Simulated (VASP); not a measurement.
# k-point mesh for one kind of calculation, energy against shortest distances from each atom, periodic images included

VASP 6.6.1, relaxation of the atoms with PBE. Wanted: energy within 2 meV/atom; shortest distances from each atom, periodic images included within 0.005 Å.

Each entry is the loosest tested value from which on all tighter ones lie within half of the tolerance of the tightest run of that material's series.

| Material | Energy: mesh (spacing, 1/Å) | Shortest distances from each atom, periodic images included: mesh (spacing, 1/Å) |
|---|---|---|
| SiC (P1) | 7 × 7 × 2 (0.34) | 5 × 5 × 1 (0.47) |
| PtS₂ (P1) | 6 × 6 × 4 (0.34) | 5 × 5 × 3 (0.42) |
| ZnS (P1) | 6 × 6 × 3 (0.34) | 4 × 4 × 3 (0.48) |
| MgI₂ (P1) | > 5 × 5 × 3 (< 0.35) | 4 × 4 × 2 (0.46) |
| CdF₂ (P1) | 5 × 5 × 5 (0.40) | ≤ 3 × 3 × 3 (≥ 0.67) |
| MoS₂ (P1) | 5 × 5 × 5 (0.46) | 5 × 5 × 5 (0.46) |

A ≤ means that even the loosest run tried was enough; a > means that the value before the tightest run was still off, so the need isn't settled.

The spacing is the largest over the three reciprocal axes, with the factor 2π.

In 5 of the 6 materials the energy asks for a tighter value than the shortest distances from each atom, periodic images included, and in 1 both need the same.

Space groups are those of the cells as run; some cells were distorted on purpose.

Timing: 6 timed runs behind this (PBE relaxation; inputs of 3 to 12 atoms) needed 10 to 88 min of wall time each (median 41 min), on 1 to 8 MPI ranks of various AMD EPYC and Intel Xeon processors. Launch command of the longest: `mpirun -np 8 vasp_std > vasp.out`. The hosts were shared with other jobs, which can slow a run.
